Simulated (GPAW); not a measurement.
Si2Ni:

```
Ni Si
1.0
     0.00000    2.70300    2.70300
     2.70300    0.00000    2.70300
     2.70300    2.70300    0.00000
Ni Si
1 2
Direct
  0.00000 0.00000 0.00000
  0.75000 0.75000 0.75000
  0.25000 0.25000 0.25000
```

| Quantity | Value |
| --- | --- |
| Program | GPAW 26.7.0 |
| Task | relaxation of cell and atoms |
| Functional | PBEsol |
| Dispersion | D3 |
| Potentials or basis | PAW data sets generated in the run's folder for this functional |
| Cutoff | 600 eV |
| Basis | pw |
| k mesh | 7 × 7 × 7 |
| Occupations | fermi-dirac, width 0.05 eV |
| Spin | collinear spin, ferromagnetic start |
| Starting moments | [1.0, 0.0, 0.0] μB |

At the start: pressure -3.6 GPa; volume 13.17 Å³/atom.

Task: Where does the relaxation end?

Result: Over 3 steps the energy falls by 3.3 meV/atom and the volume is 12.87 Å³/atom (-2.2 %); space group Fm-3m (No. 225, to 0.05 Å); moment 0.00 μB per cell.

The path:
| step | energy change (eV) | largest force (eV/Å) | pressure (GPa) | volume (Å³) |
| --- | --- | --- | --- | --- |
| 1 | 0.0000 | 0.0000 | -3.63 | 39.50 |
| 2 | -0.0035 | 0.0000 | -2.96 | 39.33 |
| 3 | -0.0098 | 0.0000 | 0.10 | 38.62 |

Final structure:
```
Ni Si
1.0
     0.00000    2.68281    2.68281
     2.68281    0.00000    2.68281
     2.68281    2.68281    0.00000
Ni Si
1 2
Direct
  0.00000 0.00000 0.00000
  0.75000 0.75000 0.75000
  0.25000 0.25000 0.25000
```

Caveat: each step starts from the last one's moments, so a moment once lost doesn't come back; the stock nickel data set gives pressures a few GPa off other programs; the real-space grid changes only in steps as the cell moves; pairwise dispersion overbinds metals, which lowers pressure and volume.

The PBEsol+D3 cell relaxation behind this (3 atoms in its input) took 89 s on one thread of Arm Neoverse V2. The host was shared with other jobs, which can slow a run.
